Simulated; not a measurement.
**Stress against strain in CaPb3**

```yaml
crystal:
  lattice:
    - [4.89100, 0.00000, 0.00000]
    - [0.00000, 4.89100, 0.00000]
    - [0.00000, 0.00000, 4.89100]
  atoms:
    - { symbol: Ca, position: [0.00000, 0.00000, 0.00000] }
    - { symbol: Pb, position: [0.00000, 0.50000, 0.50000] }
    - { symbol: Pb, position: [0.50000, 0.00000, 0.50000] }
    - { symbol: Pb, position: [0.50000, 0.50000, 0.00000] }
```

Atom numbers follow the list: Ca1, Pb2, Pb3, Pb4.

The cell is COD entry 5910096, as deposited and not checked against the literature; nothing was relaxed. It is an old determination, and later ones may differ.

Spin–orbit coupling is left out, though it moves levels of the heavy atoms by tenths of an eV or more.

All numbers below come from DFT, LDA, all-electron LAPW, scalar-relativistic.

Settings: a Γ-centred 7×7×7 k mesh, Fermi–Dirac smearing of 0.03 eV, basis error target 1 meV/atom, no spin polarisation.

The strain is applied along the Cartesian axes of the cell as listed (γ is the engineering shear, twice εxy = εyz = εzx). Fractional coordinates are held (clamped ions).

σ is the change of stress from the unstrained cell, whose pressure is -2.37 GPa (positive in compression); in σ tension is positive, so slopes are stress–strain coefficients at that pressure. In a metal the k mesh adds noise.

Only quantities that a quadratic follows smoothly over the whole series are listed; rougher ones are left out.

| γ | σxy (GPa) |
| --- | --- |
| -0.0200 | -0.31 |
| -0.0100 | -0.16 |
| 0.0000 | 0.00 |
| 0.0200 | 0.36 |

Problem. Fit the series and read off the stiffness at zero strain.

Solution. Least-squares fits y = p0 + p1 x + p2 x² to the rows give σxy (GPa): p1 = 16.7, p2 = 61. So C44 (clamped ions) = 17 GPa.

Problem. One run, at γ = 0.0100, is withheld. Predict its row.

Solution. The fits give 0.17; the run gave 0.18.

Run times: 5 timed runs behind this (inputs of 4 atoms) needed 70 to 89 s of wall time each (median 83 s), on one thread of Arm Neoverse V1 or Intel Xeon Platinum 8488C (Sapphire Rapids). Launch command: `dft run input.yaml --threads 1 --pin off --max-ram 4096MiB --backend cpu --events-out ev --progress --plain --runs-dir out`. The hosts were shared, and the program was a development build.
